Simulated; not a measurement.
# NaCN: which structure is lowest

Which of 2 starting structures gives the lowest energy for NaCN? Each is relaxed alike.

Program: an electronic-structure code. Level of theory: DFT PBE, scalar-relativistic, plane waves, PAW. These are calculated values, not measurements.

### 1 Starting point

Symmetry: Pmmn, No. 59, orthorhombic system. The conventional cell has a = 3.654 Å, b = 5.569 Å, c = 4.892 Å, α = 90.00°, β = 90.00°, γ = 90.00°. Na (site symmetry mm2) is surrounded by 4 N at 2.51 to 2.83 Å and 4 C at 2.70 to 2.87 Å. C (site symmetry mm2) has 1 N at 1.18 Å in its first shell of neighbours. N (site symmetry mm2) has 1 C at 1.18 Å in its first shell of neighbours.

As a file:

```cif
data_structure
_symmetry_space_group_name_H-M 'P 1'
_symmetry_Int_Tables_number 1
_cell_length_a 3.6543
_cell_length_b 5.5694
_cell_length_c 4.8918
_cell_angle_alpha 90.000
_cell_angle_beta 90.000
_cell_angle_gamma 90.000
_cell_volume 99.56
loop_
_atom_site_label
_atom_site_type_symbol
_atom_site_fract_x
_atom_site_fract_y
_atom_site_fract_z
_atom_site_occupancy
Na1 Na 0.00000 0.00000 0.27258 1
Na2 Na 0.50000 0.50000 0.72742 1
C1 C 0.00000 0.50000 0.13425 1
C2 C 0.50000 0.00000 0.86575 1
N1 N 0.50000 0.00000 0.62460 1
N2 N 0.00000 0.50000 0.37540 1
```

This is candidate A: structure listed in a database for this formula (Pmmn, No. 59).

### 2 Quick check of gap, pressure and forces (candidate A)

The input, input.yaml:

```yaml
crystal:
  lattice:
    - [3.654266, 0.0, 0.0]
    - [0.0, 5.569372, 0.0]
    - [0.0, 0.0, 4.891819]
  atoms:
    - { symbol: Na, position: [0.0, 0.0, 0.272582] }
    - { symbol: Na, position: [0.5, 0.5, 0.727418] }
    - { symbol: C, position: [0.0, 0.5, 0.134254] }
    - { symbol: C, position: [0.5, 0.0, 0.865746] }
    - { symbol: "N", position: [0.5, 0.0, 0.624595] }
    - { symbol: "N", position: [0.0, 0.5, 0.375405] }
basis:
  ecutwfc: 420
kpoints:
  mp_grid: { grid: [6, 4, 4] }
hamiltonian:
  xc: pbe
scf:
  occupations: { method: gaussian, width: 0.1 }
  lower_state_search: "off"
output:
  forces: true
  stress: true
  eigenvalues: true
```

Command:

```console
dft run input.yaml --threads 1 --pin off --max-ram 2560MiB --backend cpu --events-out ev --progress --plain --runs-dir out
```

The log of the run (excerpt; [...] marks lines left out):

```text
Warning: RAYON_NUM_THREADS=1 ignored (pool sized by the plan → 1); use --threads N
[...]
Pseudopotentials: kind: paw
Pseudopotential: Na, paw, valence charge 9, recommended cutoff 420 eV (normal), Na.paw
Pseudopotential: C, paw, valence charge 4, recommended cutoff 420 eV (normal), C.paw
Pseudopotential: N, paw, valence charge 5, recommended cutoff 420 eV (normal), N.paw
Functional definition: PBE
[...]
Crystal: 6 atoms, lattice volume = 99.558 Å³
Basis set: ecut = 420 eV, 1955 PW (Γ), exchange–correlation on 50×80×72 points (8 copies of the dense FFT grid, shifted against one another)
Bands: 24, of which v1, the nominal top of the filled ones, is band 18 counted from 1 (17 counted from 0)
Symmetry: 8 space group operations
[...]
SCF converged after 7 iterations
Free energy (F): -4243.807207 eV
[...]
E sigma→0 (E₀):  -4243.807207 eV
Fermi energy:    2.478730 eV
[...]
--- Forces (eV/Å), atoms counted from 1 ---
  atom   1  Na     0.00000000     0.00000000     0.01439066
  atom   2  Na     0.00000000     0.00000000    -0.01439066
  atom   3  C      0.00000000     0.00000000     0.37997815
  atom   4  C      0.00000000     0.00000000    -0.37997815
  atom   5  N      0.00000000     0.00000000     0.40442643
  atom   6  N      0.00000000     0.00000000    -0.40442643
[...]
--- Stress (GPa, compression-positive) ---
        0.079444       0.000000       0.000000
        0.000000       0.051754       0.000000
        0.000000       0.000000      -1.463783
  P = ⅓ Tr σ = -0.4442 GPa (-4.442 kbar)
--- Band table (eV; the first three rows and the last of 36) ---
[... band rows left out ...]
[...]
```

Run time: 4.8 s. Hardware: 1 thread of Arm Neoverse V1, shared host; peak memory 0.35 GiB.

From the probe: pressure -0.4 GPa, largest force 0.40 eV/Å, gap on this mesh 5.07 eV. Stress or forces are large, so a loose relaxation on a coarse mesh comes first.

### 3 A loose first relaxation (candidate A)

Changes to input.yaml since step 2:

```diff
@@ -25 +25,6 @@
   eigenvalues: true
+relax:
+  adjacent_minimum: "off"
+  f_tol: 0.04
+  max_steps: 70
+  cell: { stress_tol: 0.4 }
```

Command:

```console
dft run input.yaml --threads 1 --pin off --max-ram 2560MiB --backend cpu --events-out ev --progress --plain --runs-dir out
```

The log of the run (excerpt; [...] marks lines left out):

```text
Warning: RAYON_NUM_THREADS=1 ignored (pool sized by the plan → 1); use --threads N
[...]
Pseudopotentials: kind: paw
Pseudopotential: Na, paw, valence charge 9, recommended cutoff 420 eV (normal), Na.paw
Pseudopotential: C, paw, valence charge 4, recommended cutoff 420 eV (normal), C.paw
Pseudopotential: N, paw, valence charge 5, recommended cutoff 420 eV (normal), N.paw
Functional definition: PBE
[...]
Crystal: 6 atoms, lattice volume = 99.558 Å³
[...]
  cell:  # Å, volume = 99.6714 Å³
    - [3.657567938254863, 0.0, 0.0]
    - [0.0, 5.573157011155455, 0.0]
    - [0.0, 0.0, 4.889639738382118]
  atoms:
    - { symbol: Na, position: [0.0, 0.0, 0.2793943246591315] }
    - { symbol: Na, position: [0.5, 0.5, 0.7206056753408685] }
    - { symbol: C, position: [0.0, 0.5, 0.12772303229855608] }
    - { symbol: C, position: [0.5, 0.0, 0.872276967701444] }
    - { symbol: N, position: [0.5, 0.0, 0.631746268254614] }
    - { symbol: N, position: [0.0, 0.5, 0.368253731745386] }
```

It took 16 s on 1 thread of Arm Neoverse V1, shared host; peak memory 0.38 GiB.

The steps of the relaxation:

| step | E - E(step 1) (eV/cell) | largest force component (eV/Å) | pressure (GPa) | volume (Å³) |
| --- | --- | --- | --- | --- |
| 1 | 0.0000 | 0.4044 | -0.44 | 99.56 |
| 2 | -0.0024 | 0.0063 | -0.03 | 99.67 |
| 3 | -0.0026 | 0.0066 | -0.02 | 99.67 |

Step 1 is the start. Step 3 repeats the geometry before it on a plane-wave basis chosen anew for that cell, so its energy need not be comparable with the rows above.

|  | before | after | change |
| --- | --- | --- | --- |
| a (Å) | 3.654 | 3.658 | +0.1 % |
| b (Å) | 5.569 | 5.573 | +0.1 % |
| c (Å) | 4.892 | 4.890 | 0.0 % |
| volume (Å³/atom) | 16.59 | 16.61 | +0.1 % |
| shortest distance (Å) | 1.180 | 1.176 | -0.3 % |
| space group (0.01 Å) | Pmmn | Pmmn | same |

The run keeps the 8 symmetry operations of the start, so it could not have lowered the symmetry.

### 4 The relaxation (candidate A)

The input, input.yaml:

```yaml
crystal:
  lattice:
    - [3.6575679383, 0.0, 0.0]
    - [0.0, 5.5731570112, 0.0]
    - [0.0, 0.0, 4.8896397384]
  atoms:
    - { symbol: Na, position: [0.0, 0.0, 0.2793943247] }
    - { symbol: Na, position: [0.5, 0.5, 0.7206056753] }
    - { symbol: C, position: [0.0, 0.5, 0.1277230323] }
    - { symbol: C, position: [0.5, 0.0, 0.8722769677] }
    - { symbol: "N", position: [0.5, 0.0, 0.6317462683] }
    - { symbol: "N", position: [0.0, 0.5, 0.3682537317] }
basis:
  ecutwfc: 420
kpoints:
  mp_grid: { grid: [6, 4, 6] }
hamiltonian:
  xc: pbe
scf:
  occupations: { method: gaussian, width: 0.02 }
output:
  forces: true
  stress: true
  eigenvalues: true
  write_density: true
  write_potential: true
  elf: true
  volumetric_format: npy
relax:
  adjacent_minimum: "off"
  f_tol: 0.01
  max_steps: 80
  cell: { stress_tol: 0.05 }
```

Command:

```console
dft run input.yaml --threads 1 --pin off --max-ram 2560MiB --backend cpu --events-out ev --progress --plain --runs-dir out
```

The log of the run (excerpt; [...] marks lines left out):

```text
Warning: RAYON_NUM_THREADS=1 ignored (pool sized by the plan → 1); use --threads N
[...]
Pseudopotentials: kind: paw
Pseudopotential: Na, paw, valence charge 9, recommended cutoff 420 eV (normal), Na.paw
Pseudopotential: C, paw, valence charge 4, recommended cutoff 420 eV (normal), C.paw
Pseudopotential: N, paw, valence charge 5, recommended cutoff 420 eV (normal), N.paw
Functional definition: PBE
[...]
Crystal: 6 atoms, lattice volume = 99.671 Å³
[...]
  cell:  # Å, volume = 99.6714 Å³
    - [3.6575679383, 0.0, 0.0]
    - [0.0, 5.5731570112, 0.0]
    - [0.0, 0.0, 4.8896397384]
  atoms:
    - { symbol: Na, position: [0.0, 0.0, 0.2793943247] }
    - { symbol: Na, position: [0.49999999999999994, 0.5000000000000001, 0.7206056753] }
    - { symbol: C, position: [0.0, 0.5000000000000001, 0.1277230323] }
    - { symbol: C, position: [0.49999999999999994, 0.0, 0.8722769677000001] }
    - { symbol: N, position: [0.49999999999999994, 0.0, 0.6317462683] }
    - { symbol: N, position: [0.0, 0.5000000000000001, 0.3682537317] }
```

It took 16 s on 1 thread of Arm Neoverse V1, shared host; peak memory 0.39 GiB.

The steps of the relaxation:

```
step  energy from step 1 (eV/cell)  largest force component (eV/Å)  pressure (GPa)  volume (Å³)
   1                        0.0000                          0.0065           -0.02        99.67
   2                        0.0000                          0.0066           -0.02        99.67
```

Step 1 is the start. Step 2 repeats the geometry before it on a plane-wave basis chosen anew for that cell, so its energy need not be comparable with the rows above.

|  | before | after | change |
| --- | --- | --- | --- |
| a (Å) | 3.658 | 3.658 | 0.0 % |
| b (Å) | 5.573 | 5.573 | 0.0 % |
| c (Å) | 4.890 | 4.890 | 0.0 % |
| volume (Å³/atom) | 16.61 | 16.61 | 0.0 % |
| shortest distance (Å) | 1.176 | 1.176 | 0.0 % |
| space group (0.01 Å) | Pmmn | Pmmn | same |

Forces and stress were held to the start's 8 operations: a distortion of lower symmetry was not tested.

Density in a lattice plane of the grid's cell (edges 3.66 and 4.89 Å, at 0.000 of the third edge), which holds Na and C and N.

Ten even steps from ' ' (0.02 e/Å³) to '@' (18.98 e/Å³):
```
                  ..                
                                    
                  ..                
                ......              
              ..........            
              ....::....            
              ....::....            
              ....::....            
                ......              
                                    
                                    
..                                  
++==::                          ::==
@@%%==..                      ..==%%
@@##--                          --##
==--..                          ..--
..                                  
                                    
                                    
                                    
```
Columns run along the first of these edges and rows up along the second, over one cell in 18 and 20 even steps from the bottom left corner. Atoms in the plane (fractional): Na at (0.00, 0.28), C at (0.50, 0.87), N at (0.50, 0.63).

ELF in the same plane.

Ten even steps from '0' (0.01) to '9' (0.98):
```
002578988888987520
002567753235776520
001456642124665410
001356776667765310
001356788888765310
001457776567775410
001467752125776410
001467864346876410
000268888888886200
000037899999873000
321003789998730012
664100268886200146
456410013431001465
235530000000003553
235530000000003553
556410002220001465
554100257875200145
220003799999730002
000037999999973000
000379999999997300
```
Columns run along the first of these edges and rows up along the second, over one cell in 18 and 20 even steps from the bottom left corner. Atoms in the plane (fractional): Na at (0.00, 0.28), C at (0.50, 0.87), N at (0.50, 0.63).

Both are smooth fields of the valence electrons: close to the nuclei they are not physical.

Maxima of ELF outside the ion cores: 0.99 beside C, off the lines to its neighbours, 0.8 Å from C; 0.94 beside N, off the lines to its neighbours, 0.8 Å from N; 0.94 in the shell around N, 0.8 Å from N.

### 5 Changed: xc_grid 4

Changes to input.yaml since step 4:

```diff
@@ -14,2 +14,3 @@
   ecutwfc: 420
+  xc_grid: 4
 kpoints:
@@ -22,8 +23,4 @@
   forces: true
+  eigenvalues: true
   stress: true
-  eigenvalues: true
-  write_density: true
-  write_potential: true
-  elf: true
-  volumetric_format: npy
 relax:
```

Command:

```console
dft run input.yaml --threads 1 --pin off --max-ram 2560MiB --backend cpu --events-out ev --progress --plain --runs-dir out
```

The log of the run:

```text
Warning: RAYON_NUM_THREADS=1 ignored (pool sized by the plan → 1); use --threads N
Engine: dft, aarch64-unknown-linux-gnu
Pseudopotentials: kind: paw
Pseudopotential: Na, paw, valence charge 9, recommended cutoff 420 eV (normal), Na.paw
Pseudopotential: C, paw, valence charge 4, recommended cutoff 420 eV (normal), C.paw
Pseudopotential: N, paw, valence charge 5, recommended cutoff 420 eV (normal), N.paw
Functional definition: PBE
  parameter kappa = 0.804
  parameter beta = 0.06672455060314922
  exchange = pbe_x(kappa = kappa, mu = beta*pi^2/3)
  correlation = pbe_c(beta = beta)
Crystal: 6 atoms, lattice volume = 99.671 Å³
Basis set: ecut = 420 eV, 1955 PW (Γ), exchange–correlation on 100×160×144 points (64 copies of the dense FFT grid, shifted against one another)
Bands: 24, of which v1, the nominal top of the filled ones, is band 18 counted from 1 (17 counted from 0)
Symmetry: 8 space group operations
Space group: Pmmn (ITA 59), of the structure as read, at distance tolerance 4.6e-5 Å
k-points: 48 of 144
Non-local potential: Na, projectors of the file, l = 0: 3, l = 1: 2, l = 2: 1
Non-local potential: C, projectors of the file, l = 0: 2, l = 1: 2, l = 2: 1
Non-local potential: N, projectors of the file, l = 0: 2, l = 1: 2, l = 2: 1
PAW form: soft (Blöchl's): semilocal exchange-correlation on the pseudo side does not see the compensation charge
PAW one-centre angular grid: Na, 110 points (default); XC on 64 Gauss nodes
PAW one-centre angular grid: C, 110 points (default); XC on 64 Gauss nodes
PAW one-centre angular grid: N, 110 points (default); XC on 64 Gauss nodes
Initial density: superposition of atomic densities (neutral atoms: chi_scale 0, normalization atom), corrected by the library's trained network
Initial wavefunctions: pseudopotential atomic-orbital guess
Functional: x = pbe(κ = 0.804, μ = 0.2195149727645171), c = pbe(β = 0.06672455060314922)
SCF iter   1: F=—  HF=-4243.802935 eV  |F-HF|=—  |Δ(HF+E_count)|=         —  Δρ=3.00e-3  dr2=1.17e-2  ethr=1.77e-3  ⟨swp⟩=6.1  Hψ=5088  notcnv=0  defer=1
preconditioner: auto → Resta (q_TF=auto, 2.302 Å⁻¹)  ε∞=2.4  [insulator: Δε(μ)=5.057 eV  Ē_g=18.026 eV  σ=0.020 eV  W_gap=1.00  n_scr=20 (ndim 8)  ℏωp=21.0 eV  f_vac=0.070  D(μ)=0.00/eV (n_scr^D=0)  ε∞_Penn≈2.4]
SCF iter   2: F=—  HF=-4243.807886 eV  |F-HF|=—  |Δ(HF+E_count)|=   4.95e-3  Δρ=1.93e-3  dr2=3.00e-3  ethr=3.26e-5  ⟨swp⟩=2.5  Hψ=2294  notcnv=0  defer=82
SCF iter   3: F=—  HF=-4243.808872 eV  |F-HF|=—  |Δ(HF+E_count)|=   9.86e-4  Δρ=7.32e-4  dr2=6.32e-4  ethr=8.34e-6  ⟨swp⟩=2.0  Hψ=1729  notcnv=0  defer=82
SCF iter   4: F=—  HF=-4243.809726 eV  |F-HF|=—  |Δ(HF+E_count)|=   8.54e-4  Δρ=2.64e-4  dr2=7.50e-5  ethr=1.76e-6  ⟨swp⟩=2.8  Hψ=1424  notcnv=0  defer=82
SCF iter   5: F=—  HF=-4243.809822 eV  |F-HF|=—  |Δ(HF+E_count)|=   9.60e-5  Δρ=6.36e-5  dr2=5.53e-6  ethr=2.08e-7  ⟨swp⟩=2.0  Hψ=1450  notcnv=0  defer=82
SCF iter   6: F=—  HF=-4243.809827 eV  |F-HF|=—  |Δ(HF+E_count)|=   5.45e-6  Δρ=2.10e-5  dr2=2.63e-7  ethr=1.54e-8  ⟨swp⟩=2.0  Hψ=1840  notcnv=0  defer=82
SCF iter   7: F=-4243.809827 eV  HF=-4243.809827 eV  |F-HF|=1.26e-8  |Δ(HF+E_count)|=   7.73e-8  Δρ=5.56e-6  dr2=1.40e-8  ethr=2.78e-10  ⟨swp⟩=8.8  Hψ=5319  notcnv=0
SCF 1 converged in 7 iterations: F = -4243.809827 eV  dr2 = 1.40e-8
relax step   1: F+E_penalty+E_count = -4243.80982728 eV  Δ(F+E_penalty+E_count) = +0.000e0 eV  max|allowed force component| = 6.531e-3 eV/Å  Δτ_max = 0.0000 Å  P = -0.021 GPa  Ω = 99.671 Å³  (7 SCF iters, dr2 threshold 1.00e-7 eV, accepted)
Initial density: handed on by an earlier stage of this run
Initial wavefunctions: pseudopotential atomic-orbital guess (no wavefunctions were taken with the density)
iter 1 solved again at ethr=1.99e-7 eV; its pass at ethr=3.10e-3 eV (dr2=7.18e-5 eV) is discarded
SCF iter   1: F=—  HF=-4243.809823 eV  |F-HF|=—  |Δ(HF+E_count)|=         —  Δρ=4.85e-6  dr2=1.10e-8  ethr=1.99e-7  ⟨swp⟩=3.2  Hψ=7938  notcnv=0
eigensolver tolerance schedule: the retry pair's looser diagonalisation over-reported the residual by 6547.90 of it (diagonalisation noise at 0.73 of the residual, at the tolerance the schedule requests for it); recorded, not acted on — ethr = c·dr2/N_el stays at c = 1.0e-1
preconditioner: auto → Resta (q_TF=auto, 2.302 Å⁻¹)  ε∞=2.4  [insulator: Δε(μ)=5.099 eV  Ē_g=18.009 eV  σ=0.020 eV  W_gap=1.00  n_scr=20 (ndim 8)  ℏωp=21.0 eV  f_vac=0.067  D(μ)=0.00/eV (n_scr^D=0)  ε∞_Penn≈2.4]
SCF iter   2: F=—  HF=-4243.809827 eV  |F-HF|=—  |Δ(HF+E_count)|=   4.03e-6  Δρ=1.96e-6  dr2=2.45e-9  ethr=3.05e-11  ⟨swp⟩=3.0  Hψ=2356  notcnv=0
SCF iter   3: F=—  HF=-4243.809827 eV  |F-HF|=—  |Δ(HF+E_count)|=   1.58e-9  Δρ=9.92e-7  dr2=1.06e-9  ethr=6.81e-12  ⟨swp⟩=2.0  Hψ=2016  notcnv=0
SCF iter   4: F=—  HF=-4243.809827 eV  |F-HF|=—  |Δ(HF+E_count)|=  3.64e-11  Δρ=3.49e-7  dr2=1.59e-10  ethr=2.94e-12  ⟨swp⟩=2.1  Hψ=1501  notcnv=0
SCF iter   5: F=-4243.809827 eV  HF=-4243.809827 eV  |F-HF|=6.37e-12  |Δ(HF+E_count)|=  2.57e-10  Δρ=2.28e-7  dr2=3.09e-11  ethr=1.00e-12  ⟨swp⟩=4.0  Hψ=3859  notcnv=0
SCF 2 converged in 5 iterations: F = -4243.809827 eV  dr2 = 3.09e-11
relax step   2: F+E_penalty+E_count = -4243.80982729 eV  Δ(F+E_penalty+E_count) = -8.902e-9 eV  max|allowed force component| = 6.560e-3 eV/Å  Δτ_max = 0.0000 Å  P = -0.022 GPa  Ω = 99.671 Å³  stress off target by 3.76e-2 GPa  SCF on the basis re-selected at this cell (its energy is not comparable with the rows above)  (5 SCF iters)
basis re-selected at this cell: Δ(F+E_penalty+E_count) = -8.902e-9 eV, ΔP = -0.000 GPa vs the last step (what re-selecting the basis moved, of the pressure what is left beyond the Pulay correction that the steps carried, after the strain that the cell walked since its last selection, with what the two solves' SCF thresholds leave and, on support functions, any second-order correction that the steps lacked; it is no measure of the basis error at this ecutwfc). This SCF's stress stands 3.76e-2 GPa from its target on what of the cell is left free (relax.cell.stress_tol is 5.00e-2 GPa) and its largest allowed force component is 6.56e-3 eV/Å (relax.f_tol is 1.00e-2 eV/Å): within both
SCF converged after 5 iterations
Free energy (F): -4243.809827 eV
Harris-Foulkes:  -4243.809827 eV  (|F-HF|=6.37e-12)
Internal energy: -4243.809827 eV  (E = F + TS)
E sigma→0 (E₀):  -4243.809827 eV
Fermi energy:    2.505907 eV
--- Per-component energies (eV) ---
  E_band       = -539.121407
  E_kinetic    = 668.452380
  E_local      = -3542.739482  (includes V_loc(G=0)·N_el)
  E_nonlocal   = 381.972337
  E_hartree    = 1224.275827
  E_xc         = -289.381235
  E_vxc        = -364.733758  (∫ρ·V_xc dr)
  E_paw        = -978.878677  (= ΣΔE_a)
  E_vpaw       = -130.624399  (= ΣTr[D̂ρ^β])
  E_aug_tail   = 0.000044  (compensation charges beyond the density's cutoff)
  E_ewald      = -1707.511021
  E_smearing   = -0.000000  (= −TS)
  E_closure    = 0.000000  (closes the sum)
  Σ components = -4243.809827   (vs F -4243.809827, Δ=0.00e0)
--- Forces (eV/Å), atoms counted from 1 ---
  atom   1  Na     0.00000000    -0.00000000    -0.00655950
  atom   2  Na     0.00000000     0.00000000     0.00655950
  atom   3  C      0.00000000    -0.00000000    -0.00327049
  atom   4  C     -0.00000000     0.00000000     0.00327049
  atom   5  N     -0.00000000    -0.00000000    -0.00046017
  atom   6  N      0.00000000     0.00000000     0.00046017
  max |Σ_I F_I| component: 8.13e-19 eV/Å
--- Stress (GPa, compression-positive) ---
        0.009580      -0.000000       0.000000
       -0.000000      -0.037574      -0.000000
        0.000000      -0.000000      -0.036715
  P = ⅓ Tr σ = -0.0216 GPa (-0.216 kbar)
--- Band table (eV; the first three rows and the last of 48) ---
  k-point 0: bands = ["-48.9182", "-48.9175", "-20.8635", "-20.8502", "-20.8426", "-20.8332", "-20.8051", "-20.8009", "-15.4979", "-15.3727", "-3.9912", "-3.3883", "-2.4006", "-1.8757", "-1.3736", "-1.3254", "-1.0774", "-0.4700", "5.2967", "6.8590", "7.5954", "7.9104", "8.1907", "8.8146"]
  k-point 1: bands = ["-48.9182", "-48.9176", "-20.8628", "-20.8509", "-20.8428", "-20.8346", "-20.8049", "-20.8010", "-15.4868", "-15.3763", "-4.0559", "-3.6145", "-2.3350", "-1.5616", "-1.4013", "-1.3551", "-1.0977", "-0.3549", "5.3232", "6.8652", "7.5250", "7.5612", "7.8598", "8.9190"]
  k-point 2: bands = ["-48.9181", "-48.9176", "-20.8611", "-20.8525", "-20.8429", "-20.8379", "-20.8042", "-20.8014", "-15.4603", "-15.3878", "-4.1623", "-3.9508", "-2.1529", "-1.6046", "-1.3044", "-1.1518", "-1.0326", "-0.1518", "5.4150", "6.8917", "6.9876", "7.3549", "7.3745", "8.9708"]
  k-point 47: bands = ["-48.9170", "-48.9170", "-20.8579", "-20.8579", "-20.8336", "-20.8336", "-20.8300", "-20.8300", "-15.3458", "-15.3458", "-3.8178", "-3.8178", "-2.1384", "-2.1384", "-1.7884", "-1.7884", "-0.2139", "-0.2139", "5.0552", "5.0552", "6.5329", "6.5329", "9.6254", "9.6254"]
--- Relaxed structure (1 steps of the walk, 1 accepted, 1 SCFs on fresh bases) ---
  F+E_penalty+E_count = -4243.80982729 eV   max|allowed force component| = 6.560e-3 eV/Å   (the final SCF, on the basis selected at the relaxed cell)
  cell:  # Å, volume = 99.6714 Å³
    - [3.6575679383, 0.0, 0.0]
    - [0.0, 5.5731570112, 0.0]
    - [0.0, 0.0, 4.8896397384]
  atoms:
    - { symbol: Na, position: [0.0, 0.0, 0.2793943247] }
    - { symbol: Na, position: [0.49999999999999994, 0.5000000000000001, 0.7206056753] }
    - { symbol: C, position: [0.0, 0.5000000000000001, 0.1277230323] }
    - { symbol: C, position: [0.49999999999999994, 0.0, 0.8722769677000001] }
    - { symbol: N, position: [0.49999999999999994, 0.0, 0.6317462683] }
    - { symbol: N, position: [0.0, 0.5000000000000001, 0.3682537317] }
```

Run time: 15 s. Hardware: 1 thread of Arm Neoverse V1, shared host; peak memory 0.48 GiB.

```csv
run,ending,energy change,pressure (GPa),gap (eV),force (eV/Å),cycles,time
step 4,converged,0,0.0,5.10,0.01,-,16 s
variant,converged,0.0 meV/atom,0.0,5.10,0.01,-,15 s
```

Changing the numerical grids hardly moves the energy: 0.0 meV/atom.

### 6 Candidate B: structure listed in a database for this formula (Imm2, No. 44)

It takes space group Imm2 (No. 44, orthorhombic). The conventional cell has a = 3.686 Å, b = 5.610 Å, c = 4.830 Å, α = 90.00°, β = 90.00°, γ = 90.00°. Around Na (site symmetry mm2) lie 4 N at 2.54 to 2.88 Å and 4 C at 2.65 to 2.85 Å. C (site symmetry mm2) has 1 N at 1.18 Å in its first shell of neighbours. Around N (site symmetry mm2) lie 1 C at 1.18 Å.

```
Na C N
1.0
    -1.84283    2.80521    2.41487
     1.84283   -2.80521    2.41487
     1.84283    2.80521   -2.41487
Na C N
1 1 1
Direct
  0.01142 0.01142 0.00000
  0.61613 0.11613 0.50000
  0.37245 0.87245 0.50000
```

[end of part 1 of 2]
